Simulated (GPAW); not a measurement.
Runs of GPAW 26.7.0 on PtSe2 (Sudovikovite). The structure is trigonal, space group P-3m1 (No. 164). The conventional cell has a = 3.724 Å, b = 3.724 Å, c = 5.062 Å, α = 90.00°, β = 90.00°, γ = 120.00°. Pt (site symmetry -3m) is surrounded by 6 Se at 2.49 Å. Around Se (site symmetry 3m) lie 3 Pt at 2.49 Å. 

```tsv
task	level	potentials or basis	spin	cell	k mesh	cutoff (eV)	maxiter	band path	band points	spin axis theta (degrees)	spin axis phi (degrees)	other keys	mesh quality	gap on the mesh (eV)	pressure (GPa)	largest force (eV/Å)
single point	PBE	GPAW PAW data sets (gpaw-data 1.2.1), pw	off	as given	6 × 6 × 4	1200	75	-	-	-	-	several, not listed	not flagged	none	7.4	0.61
band structure	BP86	PAW data sets generated in the run's folder for this functional, pw	SOC, no magnetisation	as given	6 × 6 × 4	600	150	GMKGALHA,LM,KH	80	90	45	-	not flagged	-	8.2	(a)
relaxation of cell and atoms	BLYP	PAW data sets generated in the run's folder for this functional, pw	off	relaxed	6 × 6 × 4	600	150	-	-	-	-	-	not flagged	1.55	0.0	-
band structure	OLYP	PAW data sets generated in the run's folder for this functional, pw	SOC, no magnetisation	as given	6 × 6 × 4	600	150	GMKGALHA,LM,KH	80	90	0	-	not flagged	-	6.9	0.19
band structure	MS2	GPAW PAW data sets (gpaw-data 1.2.1), pw	SOC, no magnetisation	as given	6 × 6 × 4	600	150	GMKGALHA,LM,KH	60	90	45	-	not flagged	-	2.5	(d)
single point	PBE	GPAW PAW data sets (gpaw-data 1.2.1), pw	off	as given	4 × 4 × 3	600	50	-	-	-	-	several, not listed	coarse	none	7.0	0.53
band structure	vdW-DF	GPAW PAW data sets (gpaw-data 1.2.1), pw	SOC, no magnetisation	as given	6 × 6 × 4	600	150	GMKGALHA,LM,KH	100	90	45	-	not flagged	-	-	(c)
band structure	mBEEF	GPAW PAW data sets (gpaw-data 1.2.1), pw	SOC, no magnetisation	as given	6 × 6 × 4	600	150	GMKGALHA,LM,KH	80	0	0	-	not flagged	-	1.8	(b)
```

Alike in all rows: smearing fermi-dirac 0.05 eV.

**Question.** Estimate the missing entries.

**Answer.** (a) 0.67; (b) 0.25; (c) 1.26; (d) 0.16.

Caveats: some runs use coarse meshes; spin-orbit coupling was added after a scalar SCF, so levels and gaps hold it while energy, forces, pressure and moments don't (some runs); this program's spin-orbit splittings come out too wide for heavy elements (some runs); the PAW data sets were made with another functional, which shifts forces and pressure a little (some runs); the real-space grid changes only in steps as the cell moves (some runs); spin-orbit coupling is left out, which moves the levels of the heavy elements (some runs).

A k mesh can miss the band edges, and rows without SOC leave out spin-orbit coupling on Pt, Se.

A gap of «none» marks a metal or a gap under the smearing width.

Wall-clock times with 3 atoms in the input: PBE single point (2 runs), 7 to 44 s each; OLYP band structure, 46 s; BP86 band structure, 47 s; vdW-DF band structure, 92 s; MS2 band structure, 1.9 min; mBEEF band structure, 3.4 min; BLYP cell relaxation, 12 min. They ran on one thread of AMD EPYC 7R13 (Zen 3) or Intel Xeon 6975P-C (Granite Rapids). This isn't a like-for-like benchmark. The hosts were shared with other jobs, which can slow a run.
